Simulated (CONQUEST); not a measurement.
## ZrGeTe under changes of volume

One of the cells (21.420 Å³/atom); the others are scaled copies at fixed shape and fractional positions:

```xyz
6
Lattice="3.8660 0.0000 0.0000 0.0000 3.8660 0.0000 0.0000 0.0000 8.5990" Properties=species:S:1:pos:R:3 pbc="T T T"
Te    0.0000    1.9330    5.4002
Te    1.9330    0.0000    3.1988
Zr    0.0000    1.9330    2.1412
Zr    1.9330    0.0000    6.4578
Ge    1.9330    1.9330    0.0000
Ge    0.0000    0.0000    0.0000
```

```yaml
Program: CONQUEST 1.3
Functional: PBE
Potentials_or_basis: PseudoDojo NC PBE, DZP, grid of 40 × 40 × 96 points
k_mesh: 7 × 7 × 3
Occupations: fermi-dirac, width 0.05 eV
Spin: no spin polarisation
```

| volume (Å³/atom) | energy over the lowest point (meV/atom) | pressure (GPa) | largest force (eV/Å) |
| --- | --- | --- | --- |
| 20.135 | 81.14 | 12.5 | 0.818 |
| 20.563 | ? | ? | ? |
| 20.992 | 30.19 | 7.1 | 0.633 |
| 21.420 | 14.06 | 5.0 | 0.546 |
| 21.848 | 4.00 | 2.5 | 0.494 |
| 22.277 | 0.00 | 0.5 | 0.455 |
| 22.705 | 0.53 | -0.8 | 0.341 |

What does the run at 20.563 Å³/atom give?

Energy over the lowest point 51.97 meV/atom; pressure 9.5 GPa; largest force 0.736 eV/Å.

Worked out: A Birch-Murnaghan fit of order 3 (a polynomial in V^(-2/3)) to the other rows has its minimum at 22.42 Å³/atom with B0 = V·E''(V) = 101 GPa (rough, since the energies scatter) at fixed shape and positions, which overstates the stiffness. It gives 52.32 meV/atom at 20.563 Å³/atom, against the run's 51.97, and -dE/dV = 9.5 GPa, against 9.5.

Energies are extrapolated to zero smearing.

Caveats: the basis of atomic orbitals isn't converged, which shifts pressures, moduli and gaps.

Timing: 7 timed runs behind this (PBE equation of state) took 68 to 70 s of wall time each (median 70 s), on one thread of AMD EPYC 9R45 (Zen 5). Launch command: `Conquest`. The hosts were shared with other jobs.
